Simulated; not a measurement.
The system is CsAu.

```
CELL_PARAMETERS angstrom
4.25800 0.00000 0.00000
0.00000 4.25800 0.00000
0.00000 0.00000 4.25800
ATOMIC_POSITIONS crystal
Au 0.00000 0.00000 0.00000
Cs 0.50000 0.50000 0.50000
```

Base run:

| Item | Value |
| --- | --- |
| Program | unnamed code |
| Functional | PBE |
| Potentials or basis | all-electron LAPW, scalar-relativistic |
| Cutoff | 123 eV (chosen from the basis error) |
| Basis error allowed | 0.001 eV/atom |
| k mesh | 6 × 6 × 6 |
| Occupations | fermi-dirac, width 0.05 eV |
| Spin | no spin polarisation |

Its results: band gap on the k mesh 0.97 eV, indirect (least direct gap 1.58 eV); pressure 1.0 GPa.

Question: The run is repeated on the same cell with these changes: functional from PBE to PBEsol. What comes out?

Answer: Band gap on the k mesh 0.89 eV, indirect (least direct gap 1.53 eV); pressure -0.8 GPa.

PBEsol binds more tightly than PBE, so the same cell stands under less pressure.

Caveats: spin-orbit coupling is left out, which moves the levels of the heavy elements.

Wall times with 2 atoms in the input: PBE band structure, 10 s; PBEsol band structure, 16 s. They ran on one thread of Intel Xeon at 2.7 GHz. This isn't a like-for-like benchmark. The hosts were shared, so the times are rough. The program was a development build.
